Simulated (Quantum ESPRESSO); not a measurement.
# NbAl3 and the effect of the pressure

The cell as given:

```xyz
4
Lattice="-1.9170 1.9170 4.2925 1.9170 -1.9170 4.2925 1.9170 1.9170 -4.2925" Properties=species:S:1:pos:R:3 pbc="T T T"
Nb    0.0000    0.0000    0.0000
Al    1.9170    0.0000    2.1462
Al    0.0000    1.9170    2.1462
Al    0.0000    0.0000    4.2925
```

The cell comes from a database or a generator and needn't be the stable form of this composition.

Kept alike: task relaxation of cell and atoms; functional PBEsol; k mesh 10 × 10 × 10; occupations fermi-dirac, width 0.05 eV; no spin polarisation. Program: Quantum ESPRESSO, GBRV 1.5 PBEsol, cutoff 707 eV. The mesh is that of the run's cell of 4 atoms. No spin-orbit coupling.

| pressure, P (GPa) | volume (Å³/atom) |
| --- | --- |
| 0 | 15.629 |
| 2 | 15.404 |
| 5 | 15.094 |
| 10 | 14.638 |
| 20 | 13.889 |

The relaxations keep at least the cell's symmetry (I4/mmm). For a metal such a mesh leaves the last digits unconverged. Runs of this series that gave no sound value for these columns are left out. The runs follow the start's structure, whether or not it is the stable one at these pressures. P is the pressure aimed at, which the runs meet within some hundredths to tenths of a GPa.

What does the pressure change here?

The volume falls from 15.629 to 13.889 Å³/atom between 0 and 20 GPa. The volume falls ever more slowly, since the solid stiffens under load. At the pressures aimed at, which the runs meet within some tenths of a GPa, the step from 0 to 5 GPa gives a mean bulk modulus near 144 GPa, the last step 190 GPa.

Run times: 5 timed runs behind this (PBEsol cell relaxation; inputs of 4 atoms) took 4.4 to 6.2 min of wall time each (median 5.4 min), on 2 MPI ranks of Arm Neoverse V2. Launch command: `OMP_NUM_THREADS=1 mpirun -n 2 pw.x -nk 2 -in pw.in > pw.out`. The hosts were shared, so the times are rough. Quantum ESPRESSO was version 7.5.
